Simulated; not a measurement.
Set up this calculation, as the native input.

| Quantity | Value |
| --- | --- |
| Task | relaxation of cell and atoms |
| Functional | PBE |
| Dispersion | D3(BJ) |
| Potentials or basis | built-in PAW |
| Cutoff | 420 eV (not typed: the program's choice for these potentials) |
| k mesh | 9 × 9 × 9 |
| Occupations | fermi-dirac, width 0.05 eV |
| Spin | no spin polarisation |

The system is BW.

```xyz
4
Lattice="1.5809 -4.2411 0.0000 1.5809 4.2411 0.0000 0.0000 0.0000 3.0951" Properties=species:S:1:pos:R:3 pbc="T T T"
W     1.5809    3.0145    0.7738
W     1.5809   -3.0145    2.3213
B     1.5809    0.5176    0.7738
B     1.5809   -0.5176    2.3213
```

The cell comes from a database or a generator and needn't be the stable form of this composition.

The input as run:

input.yaml

```yaml
crystal:
  lattice:
    - [1.58090606, -4.24111568, 0.0]
    - [1.58090606, 4.24111568, 0.0]
    - [0.0, 0.0, 3.0951265]
  atoms:
    - { symbol: W, position: [0.14461477, 0.85538523, 0.25] }
    - { symbol: W, position: [0.85538523, 0.14461477, 0.75] }
    - { symbol: B, position: [0.43897816, 0.56102184, 0.25] }
    - { symbol: B, position: [0.56102184, 0.43897816, 0.75] }
hamiltonian:
  xc: pbe
  pseudopotentials: { kind: paw }
  dispersion: d3bj
kpoints:
  mp_grid: { grid: [9, 9, 9] }
scf:
  occupations: { method: fermi_dirac, width: 0.05 }
output:
  forces: true
  stress: true
  eigenvalues: true
  write_density: true
  write_potential: true
  elf: true
  volumetric_format: npy
relax:
  f_tol: 0.01
  max_steps: 40
  cell: { stress_tol: 0.05 }
```

Potentials or basis: built-in PAW.

Command:

```bash
$ dft run input.yaml --threads 2 --pin off --max-ram 5632MiB --backend cpu --events-out ev --progress --plain --runs-dir out
```

Results of the run:

```yaml
Relaxed_volume: 10.25 Å³/atom
Relaxed_cell: a = 4.512 Å, b = 4.512 Å, c = 3.079 Å, α = 90.00°, β = 90.00°, γ = 139.12°
Space_group_after_relaxing_to_0.05_Å: Cmcm (No. 63)
Energy_gained_by_relaxing: 1.7 meV/atom
Ionic_steps: 6
Pressure_after_relaxing: 0.0 GPa
Band_gap_on_the_k_mesh: none (metal or under the smearing width)
```

Caveat: the plane-wave basis is chosen anew once the cell has moved, so the energies of steps on either side of that aren't comparable; pairwise dispersion overbinds metals, which lowers pressure and volume.

Wall time 21 s on 2 threads of Arm Neoverse V2, with other jobs on the host, peak memory 0.4 GiB.
